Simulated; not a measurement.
**BaGaBO3F2: gradients before and after relaxing the atoms**

Start: a structure deposited in the COD, atoms as given.

Space group P6_3/m (No. 176); a = 4.9070, c = 9.6200 Å, γ = 120.00°.

| site | Wyckoff | site symmetry | x | y | z |
| --- | --- | --- | --- | --- | --- |
| Ba | 2b | -3.. | 0.0000 | 0.0000 | 0.0000 |
| Ga | 2c | -6.. | 0.3333 | 0.6667 | 0.2500 |
| B | 2d | -6.. | 0.6667 | 0.3333 | 0.2500 |
| O | 6h | m.. | 0.3775 | 0.3114 | 0.2500 |
| F | 4f | 3.. | 0.3333 | 0.6667 | 0.0457 |

One atom of each set is listed.

Computed with an electronic-structure code: DFT, PBE, plane waves and PAW (field gradients read without the response of the frozen cores, which leaves them typically 4 to 6 % off), scalar-relativistic, 420 eV cutoff, Γ-centred 5×5×2 k-points, Fermi–Dirac smearing 0.02 eV.

The largest force at the start is 0.50 eV/Å. Relaxing the ions at fixed cell moves them by 0.025 Å at most (atom 7, O) and 0.017 Å rms. End positions:

Ba (0.0000, 0.0000, 0.0000)
Ga (0.3333, 0.6667, 0.2500)
B (0.6667, 0.3333, 0.2500)
O (0.3728, 0.3061, 0.2500)
F (0.3333, 0.6667, 0.0442)

| site | moved (Å) | first shell before | first shell after | V_zz before (10²¹ V/m²) | η before |
| --- | --- | --- | --- | --- | --- |
| Ba | 0.000 | 6 F at 2.87 Å, 6 O at 2.95 Å | 6 F at 2.86 Å, 6 O at 2.94 Å | -0.61 | 0.00 |
| Ga | 0.000 | 3 O at 1.86 Å, 2 F at 1.97 Å | 3 O at 1.87 Å, 2 F at 1.98 Å | 5.32 | 0.00 |
| B | 0.000 | 3 O at 1.37 Å | 3 O at 1.38 Å | 2.48 | 0.00 |
| O | 0.025 | 1 B at 1.37 Å, 1 Ga at 1.86 Å, angle 122° | 1 B at 1.38 Å, 1 Ga at 1.87 Å, angle 120° | 7.38 | 0.04 |
| F | 0.015 | 1 Ga at 1.97 Å | 1 Ga at 1.98 Å | 6.38 | 0.00 |

Problem. What are V_zz and η after the relaxation?

Solution. 

```tsv
site	V_zz after	η after	change of V_zz
Ba	-1.16	0.00	-0.55
Ga	5.29	0.00	-0.03
B	2.48	0.00	0.00
O	7.42	0.10	+0.04
F	6.55	0.00	+0.17
```

The largest change of V_zz is on Ba, from -0.61 to -1.16. In per cent, |V_zz| changes by +90 on Ba, -1 on Ga, 0 on B, +1 on O, +3 on F (all sites that start above 0.5).

Without spin–orbit coupling (the program notes it for Ba) the gradients can shift by some per cent, and by up to a factor of two, as the program warns.
Before: At this cell the principal stresses reach 5 GPa in size with PBE, which can matter for small gradients.

Time and hardware: of two timed runs behind this (inputs of 16 atoms), the shorter took 10 s of wall time and the longer 28 s, on one thread of Intel Xeon Platinum 8375C (Ice Lake). Launch command: `dft run input.yaml --threads 1 --pin off --max-ram 3072MiB --backend cpu --events-out ev --progress --plain --runs-dir out`. The hosts were shared, so the times are rough. The program was a development build.
